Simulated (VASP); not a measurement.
# EuO (Fm-3m) in VASP: a series of runs, part 2 of 2

VASP 6.6.1.

## Step 5: Single point, PBE+U, collinear spin, ferromagnetic start

INCAR reads:

```
SYSTEM = EuO
  PREC = Accurate
  ENCUT = 600
  EDIFF = 1E-6
  ISMEAR = -1
  SIGMA = 0.15
  LREAL = .FALSE.
  LASPH = .TRUE.
  NELM = 200
  ALGO = Normal
  ISIF = 2
  LWAVE = .FALSE.
  LCHARG = .FALSE.
  ISPIN = 2
  MAGMOM = 7 0
  LORBIT = 11
  LMAXMIX = 6
  LDAU = .TRUE.
  LDAUTYPE = 2
  LDAUL = 3 -1
  LDAUU = 8 0
  LDAUJ = 0 0
  LDAUPRINT = 1
  GGA = PE
  NBANDS = 22
  GGA_COMPAT = .FALSE.
```

KPOINTS reads:

```
regular mesh
0
G
  9 9 9
  0 0 0
```

POSCAR reads:

```
EuO
1.0
    0.0000000000      2.5719500000      2.5719500000
    2.5719500000      0.0000000000      2.5719500000
    2.5719500000      2.5719500000      0.0000000000
Eu O
1 1
Direct
    0.0000000000      0.0000000000      0.0000000000
    0.5000000000      0.5000000000      0.5000000000
```

Potentials or basis: VASP PAW PBE potentials, release 64 (Eu, O).

On the command line:

```sh
> cat potpaw_PBE.64/Eu/POTCAR potpaw_PBE.64/O/POTCAR > POTCAR
> mpirun -np 1 vasp_std > vasp.out
```

OUTCAR:

```text
SYSTEM = EuO
   PREC = Accurate
   ENCUT = 600
   EDIFF = 1E-6
   ISMEAR = -1
   LREAL = .FALSE.
   LASPH = .TRUE.
   NELM = 200
   ISIF = 2
   ISPIN = 2
   LORBIT = 11
   GGA = PE

 ion  position               nearest neighbor table
   1  0.000  0.000  0.000-   2 2.57   2 2.57   2 2.57   2 2.57   2 2.57   2 2.57
   2  0.500  0.500  0.500-   1 2.57   1 2.57   1 2.57   1 2.57   1 2.57   1 2.57

  LATTYP: Found a face centered cubic cell.
 ALAT       =     5.1439000000

  Lattice vectors:

 A1 = (   0.0000000000,   2.5719500000,   2.5719500000)
 A2 = (   2.5719500000,   0.0000000000,   2.5719500000)
 A3 = (   2.5719500000,   2.5719500000,   0.0000000000)

Analysis of symmetry for initial positions (statically):
=====================================================================
 Subroutine PRICEL returns:
 Original cell was already a primitive cell.
[... 242 lines left out ...]
      3     -14.4756      1.00000
      4     -14.4756      1.00000
      5     -13.9579      1.00000
      6       0.4956      1.00000
[... 1193 lines left out ...]
     21      15.4622      0.00000
     22      16.1499      0.00000

 [... further k-points ...]

------------------------ aborting loop because EDIFF is reached ----------------------------------------

  FORCE on cell =-STRESS in cart. coord.  units (eV):
  Direction    XX          YY          ZZ          XY          YZ          ZX
  --------------------------------------------------------------------------------------
  -------------------------------------------------------------------------------------
  Total        0.4912370      0.4912370      0.4912370      0.0000000     -0.0000000      0.0000000
  in kB       23.1304523     23.1304523     23.1304523      0.0000000     -0.0000000      0.0000000
  external PRESSURE =      23.1304523 kB  Pullay stress =       0.0000000 kB

 VOLUME and BASIS-vectors are now :
 -----------------------------------------------------------------------------
  energy-cutoff  :      600.00
  volume of cell :       34.03
      direct lattice vectors                 reciprocal lattice vectors
     0.000000000  2.571950000  2.571950000    -0.194405023  0.194405023  0.194405023
     2.571950000  0.000000000  2.571950000     0.194405023 -0.194405023  0.194405023
     2.571950000  2.571950000  0.000000000     0.194405023  0.194405023 -0.194405023

 POSITION                                       TOTAL-FORCE (eV/Angst)
 -----------------------------------------------------------------------------------
      0.00000      0.00000      0.00000        -0.000000     -0.000000      0.000000
      2.57195      2.57195      2.57195         0.000000      0.000000      0.000000
 -----------------------------------------------------------------------------------
    total drift:                                0.000000      0.000000      0.000000

  FREE ENERGIE OF THE ION-ELECTRON SYSTEM (eV)
  ---------------------------------------------------
  free  energy   TOTEN  =       -20.9497301315 eV

  energy  without entropy=      -20.9436642117  energy(sigma->0) =      -20.94669717

 total charge

# of ion       s       p       d       f       tot
--------------------------------------------------
    1        2.034   5.810   0.292   6.849  14.984
    2        1.551   3.411   0.000   0.000   4.963
--------------------------------------------------
tot          3.585   9.221   0.292   6.849  19.946

 magnetization (x)

# of ion       s       p       d       f       tot
--------------------------------------------------
    1       -0.015  -0.115   0.060   6.818   6.749
    2       -0.005  -0.086   0.000   0.000  -0.091
--------------------------------------------------
tot         -0.019  -0.201   0.060   6.818   6.658
```

stdout:

```text
POSCAR found type information on POSCAR EuO
 POSCAR found :  2 types and       2 ions
 scaLAPACK will be used
 LDA part: xc-table for (Slater+PW92), standard interpolation
 POSCAR, INCAR and KPOINTS ok, starting setup
 FFT: planning ... GRIDC
 FFT: planning ... GRID_SOFT
 FFT: planning ... GRID
 WAVECAR not read
 entering main loop
```

Wall time 1.7 min (1 thread of Intel Xeon Platinum 8375C at 2.90GHz (Ice Lake), shared host); peak memory 0.23 GiB.

Results:

```yaml
Free_energy: -20.9497 eV
Pressure: 2.3 GPa
Band_gap_on_the_k_mesh: 0.65 eV (least direct gap 0.86 eV)
Net_moment: 7.00 μB per cell
Site_moments: Eu +6.75; O -0.09 μB
Valence_electrons_inside_the_program's_atomic_spheres: Eu 14.98; O 4.96
```

Levels at points of the mesh, in eV from the valence-band top:
Spin up:
| k point | band 13 | band 14 | band 15 | band 16 | band 17 | band 18 |
| --- | --- | --- | --- | --- | --- | --- |
| (0.00, 0.00, 0.00) | 0.00 | 0.00 | 0.00 | 1.50 | 3.53 | 3.53 |
Spin down:
| k point | band 5 | band 6 | band 7 | band 8 | band 9 | band 10 | band 11 | band 12 |
| --- | --- | --- | --- | --- | --- | --- | --- | --- |
| (0.00, 0.00, 0.00) | -15.27 | -2.04 | -2.04 | -2.04 | 2.24 | 4.46 | 4.46 | 4.46 |

Eigenvalues of the final occupation matrices:
```tsv
site	spin	trace	eigenvalues
site 1 f	1	6.84	0.97 0.98 0.98 0.98 0.98 0.98 0.98
site 1 f	2	0.02	0.00 0.00 0.00 0.00 0.00 0.00 0.00
```

Caveat: spin-orbit coupling is left out, which moves the levels of the heavy elements; an odd mesh through Γ misses points on the zone boundary, where band edges can lie; a cell with one magnetic atom can't hold antiferromagnetic order, which such compounds often take.

## Step 6: Summary

```tsv
U	gap on the mesh (eV)	pressure (GPa)	moment (μB)
Eu f U = 2.0 eV	none	-2.6	6.97
Eu f U = 4.0 eV	none	-0.7	6.99
Eu f U = 6.0 eV	-	1.0	7.00
Eu f U = 8.0 eV	0.65	2.3	7.00
```

Alike in all rows: task single point; level PBE+U; potentials or basis VASP PAW PBE potentials, release 64 (Eu, O); spin collinear, ferromagnetic start; cell as given; k mesh 9 × 9 × 9; cutoff (eV) 600; smearing fermi-dirac 0.15 eV.

Caveats: spin-orbit coupling is left out, which moves the levels of the heavy elements; a cell with one magnetic atom can't hold antiferromagnetic order, which such compounds often take; an odd mesh through Γ misses points on the zone boundary, where band edges can lie (at least some runs).

Total energies depend on the potentials used, so only differences within one code and one set of settings carry meaning.

## Step 7: Against experiment

Step 3. Against the measured gap of EuO, 1.115 eV (optical; 300 K; a printed reference work, monograph), the calculated 0.00 eV is off by -1.11 eV. So large a miss can be the level of theory's own, or it may mean another phase, state or a wrong row. Spin-orbit coupling on Eu is left out. The value is that of PBE+U on a finite k mesh, which can miss the band edges, without temperature or zero-point motion. The run's magnetic order (collinear spin, ferromagnetic start) needn't be the measured crystal's.
